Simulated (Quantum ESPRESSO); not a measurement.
NaTiO2 under changes of volume

One of the cells (10.613 Å³/atom); the others are scaled copies at fixed shape and fractional positions:

```
CELL_PARAMETERS angstrom
1.50659 0.86983 5.39905
-1.50659 0.86983 5.39905
0.00000 -1.73966 5.39905
ATOMIC_POSITIONS crystal
Ti 0.50000 0.50000 0.50000
Na 0.00000 0.00000 0.00000
O 0.23620 0.23620 0.23620
O 0.76380 0.76380 0.76380
```

The cell comes from a database or a generator and needn't be the stable form of this composition.

| Property | Result |
| --- | --- |
| Program | Quantum ESPRESSO 7.5 |
| Functional | LDA |
| Potentials or basis | GBRV 1.5 LDA |
| Cutoff | 612 eV |
| Density cutoff | 4898 eV |
| k mesh | 10 × 10 × 10 |
| Occupations | fermi-dirac, width 0.05 eV |
| Spin | no spin polarisation |

| volume (Å³/atom) | energy over the lowest point (meV/atom) | pressure (GPa) | largest force (eV/Å) |
| --- | --- | --- | --- |
| 9.976 | 0.00 | 1.6 | 0.400 |
| 10.188 | 0.32 | -2.3 | 0.181 |
| 10.401 | 5.56 | -5.8 | 0.021 |
| 10.613 | 15.21 | -8.9 | 0.208 |
| 10.825 | 28.78 | -11.7 | 0.381 |
| 11.038 | 45.86 | -14.2 | 0.541 |
| 11.250 | ? | ? | ? |

Problem. What does the run at 11.250 Å³/atom give?

Solution. Energy over the lowest point 66.05 meV/atom; pressure -16.4 GPa; largest force 0.689 eV/Å.

Worked out: A Birch-Murnaghan fit of order 3 (a polynomial in V^(-2/3)) to the other rows has its minimum at 10.07 Å³/atom with B0 = V·E''(V) = 189 GPa and B' = 4.6 at fixed shape and positions, which overstates the stiffness. It gives 65.98 meV/atom at 11.250 Å³/atom, against the run's 66.05, and -dE/dV = -16.3 GPa, against -16.4.

Energies are extrapolated to zero smearing.

Caveats: an odd number of electrons without spin polarisation forces a metal; a magnetic or distorted state may lie lower.

Timing: 7 timed runs behind this (LDA single point; inputs of 4 atoms) took 70 to 73 s of wall time each (median 72 s), on 2 MPI ranks of Arm Neoverse V2. Launch command: `OMP_NUM_THREADS=1 mpirun -n 2 pw.x -nk 2 -in pw.in > pw.out`. The hosts were shared, so the times are rough.
